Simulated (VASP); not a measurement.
MnPt3:

```
CELL_PARAMETERS angstrom
3.90000 0.00000 0.00000
0.00000 3.90000 0.00000
0.00000 0.00000 3.90000
ATOMIC_POSITIONS crystal
Pt 0.50000 0.50000 0.00000
Pt 0.50000 0.00000 0.50000
Pt 0.00000 0.50000 0.50000
Mn 0.00000 0.00000 0.00000
```

| Quantity | Value |
| --- | --- |
| Program | VASP 6.6.1 |
| Task | relaxation of cell and atoms |
| Functional | PBEsol |
| Potentials or basis | VASP PAW PBE potentials, release 64 (Pt, Mn_pv) |
| Cutoff | 600 eV |
| k mesh | 6 × 6 × 6 |
| Occupations | fermi-dirac, width 0.05 eV |
| Spin | collinear spin, ferromagnetic start |
| Starting moments | [0.0, 0.0, 0.0, 4.0] μB |

At the start: pressure -4.8 GPa; volume 14.83 Å³/atom.

Problem. Where does the relaxation end?

Solution. Over 4 steps the energy falls by 4.6 meV/atom and the volume is 14.53 Å³/atom (-2.0 %); space group Pm-3m (No. 221, to 0.05 Å); moment 4.11 μB per cell.

The path:
```
step  energy change (eV)  largest force (eV/Å)  pressure (GPa)  volume (Å³)
   1              0.0000                0.0000           -4.81        59.32
   2              0.0752                0.0000           12.39        55.57
   3             -0.0185                0.0000           -0.06        58.13
   4             -0.0185                0.0000            0.03        58.11
```

Final structure:
```
Pt Mn
1.0
     3.87325    0.00000    0.00000
     0.00000    3.87325    0.00000
     0.00000    0.00000    3.87325
Pt Mn
3 1
Direct
  0.50000 0.50000 0.00000
  0.50000 0.00000 0.50000
  0.00000 0.50000 0.50000
  0.00000 0.00000 0.00000
```

Caveat: the PAW data sets were made with another functional, which shifts forces and pressure a little.

Time and hardware: the PBEsol cell relaxation behind this (4 atoms in its input) took 67 s of wall time on 2 MPI ranks of Intel Xeon 6975P-C (Granite Rapids). Launch command: `mpirun -np 2 vasp_std > vasp.out`. The host was shared with other jobs, which can slow a run.
